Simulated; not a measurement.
## Forms of HfS2: one energy to predict

Level of theory: DFT PBE, scalar-relativistic, plane waves, PAW. Settings: cutoff 420 eV, Γ-centred meshes spaced at most about 0.3 Å⁻¹, and about 0.25 Å⁻¹ or finer for metals (2π included), Gaussian smearing. No spin polarisation.

Temperature and zero-point effects are left out. Rows are sorted by volume; energies count from the lowest form computed. Coordination counts S atoms around Hf (those within 1.25 times the shortest such distance or 1.15 times the sum of covalent radii). The table shows 5 of 7 forms computed.

```csv
row,form,source,atoms,coordination,V (Å³/atom),gap on mesh (eV),ΔE (meV/atom)
1,Amm2,invented,3,Hf 7,19.6,0,308
2,"CaCl2 type, Pnnm",invented,6,Hf 6,22.5,0.59,118
3,"rutile type, P4_2/mnm",invented,6,Hf 6,22.9,0.45,?
4,"cadmium iodide type, P-3m1",Materials Project,3,Hf 6,26.4,1.25,0
5,P-6m2,invented,3,Hf 6,27.4,0.90,217
```

The cell of row 3:

```
Hf S
1.0
     6.08887    0.00000    0.00000
     0.00000    6.08887    0.00000
     0.00000    0.00000    3.70645
Hf S
2 4
Direct
  0.00000 0.00000 0.00000
  0.50000 0.50000 0.50000
  0.30218 0.30218 0.00000
  0.19782 0.80218 0.50000
  0.69782 0.69782 0.00000
  0.80218 0.19782 0.50000
```

**Question.** How far above the lowest form does the open row lie?

**Answer.** 122 meV/atom, which puts it level, within the accuracy, with row 2 and below row 5. Counting S atoms around Hf, row 3 and the lowest form (row 4) both have Hf 6.

Materials Project cells can be hypothetical, and an observed structure of this formula, if there is one, may be missing.

No dispersion correction is applied, so the spacing and binding between layers, chains or molecules are poorly described (P-3m1, P-6m2), and this can change margins and order among such cells. These runs have no spin–orbit coupling, which can matter for Hf. Kohn–Sham gaps at this level usually fall short of measured ones. The zero gap of Amm2 may come from the functional, which often closes small gaps. Cells relaxed within their symmetry can be saddle points. Some candidate types were left out of the draw beforehand, so a known form may be missing.
